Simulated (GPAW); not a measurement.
**TiRh in GPAW: the effect of strain hydrostatic**

The system is TiRh.

```
CELL_PARAMETERS angstrom
2.99059 0.00000 0.00000
0.00000 2.99059 0.00000
0.00000 0.00000 2.99059
ATOMIC_POSITIONS crystal
Rh 0.00000 0.00000 0.00000
Ti 0.50000 0.50000 0.50000
```

The cell comes from a database or a generator and needn't be the stable form of this composition.

Alike in all runs:

```yaml
Program: GPAW 26.7.0
Task: single point
Functional: PBEsol
Potentials_or_basis: PAW data sets generated in the run's folder for this functional
Cutoff: 600 eV
Basis: pw
k_mesh: 9 × 9 × 9
Occupations: fermi-dirac, width 0.05 eV
Spin: no spin polarisation
Maxiter: 150
```

```csv
strain hydrostatic,pressure (GPa)
-0.04,21.2
-0.02,5.0
-0.01,-1.5
0,?
0.01,-12.0
0.02,-16.2
0.04,-22.7
```

What does the run with strain hydrostatic 0 give?

Pressure -7.2 GPa.

Worked out: A parabola through the other rows of the pressure, of slope -544 GPa per unit of strain hydrostatic there, gives -7.2 GPa, against the run's -7.2.

Caveats: the density grid can change from cell to cell, which puts small steps into energies and stress.

Run times: 7 timed runs behind this (PBEsol single point; inputs of 2 atoms) needed 24 to 28 s of wall time each (median 26 s), on one thread of Arm Neoverse V1. The hosts were shared, so the times are rough.
